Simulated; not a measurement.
## Calculated 91Zr NMR of the central transition for ZrO₂

Cell: an entry of the Crystallography Open Database (COD), ions relaxed with PBE at fixed cell.

Space group Pca2_1 (No. 29); a = 5.2600, b = 5.0680, c = 5.0770 Å.

```csv
site,Wyckoff,site symmetry,x,y,z
Zr,4a,1,0.9690,0.7329,0.7535
O5,4a,1,0.6315,0.9287,0.8894
O9,4a,1,0.7672,0.4610,0.0011
```

One atom of each set is listed.

Method: Kohn–Sham DFT, PBE, plane waves and PAW, scalar-relativistic, 420 eV cutoff, Γ-centred 4×5×5 k-points, Fermi–Dirac smearing 0.02 eV.

91Zr has I = 5/2 and Q = -176.0 mb (Pyykkö 2018); at 9.4 T its Larmor frequency is ν₀ = 37.4 MHz. Only the quadrupole interaction is simulated: positions count from each site's isotropic chemical shift, and shift anisotropy, dipolar and J coupling are left out.

Q: Simulate the second-order pattern (static powder, Gaussian broadening 20 kHz) of site Zr (7 O at 2.04–2.26 Å).

A: The calculation gives C_Q = -18.8 MHz and η = 0.82, so ν_Q = 2.82 MHz and the centre of gravity lies at -1865 ppm (-69.7 kHz).

(offset (kHz), height): (-377.5, 0), (-358.7, 3), (-339.9, 22), (-321.1, 31), (-302.4, 33), (-283.6, 34), (-264.8, 35), (-246.0, 36), (-227.2, 38), (-208.4, 40), (-189.6, 42), (-170.8, 44), (-152.0, 47), (-133.2, 50), (-114.4, 54), (-95.6, 59), (-76.8, 66), (-58.0, 77), (-39.2, 97), (-20.4, 96), (-1.6, 90), (17.2, 100), (36.0, 96), (54.8, 60), (73.6, 39), (92.4, 34), (111.2, 32), (130.0, 30), (148.8, 28), (167.6, 19), (186.4, 3), (205.2, 0)

At this cell the PBE pressure is 6 GPa, so with PBE the cell would grow if it were relaxed. Without spin–orbit coupling (the program notes it for Zr) the gradients can shift by some per cent, and by up to a factor of two, as the program warns.

The relaxation (6 steps) took 1.7 min of wall time (1.7 min of CPU time) and 0.5 GiB at its peak, on 1 thread of Arm Neoverse V1 (aarch64; 8 cores open to the job, memory cap 2.5 GiB, no GPU), a shared host with a load of 0.7 a core.
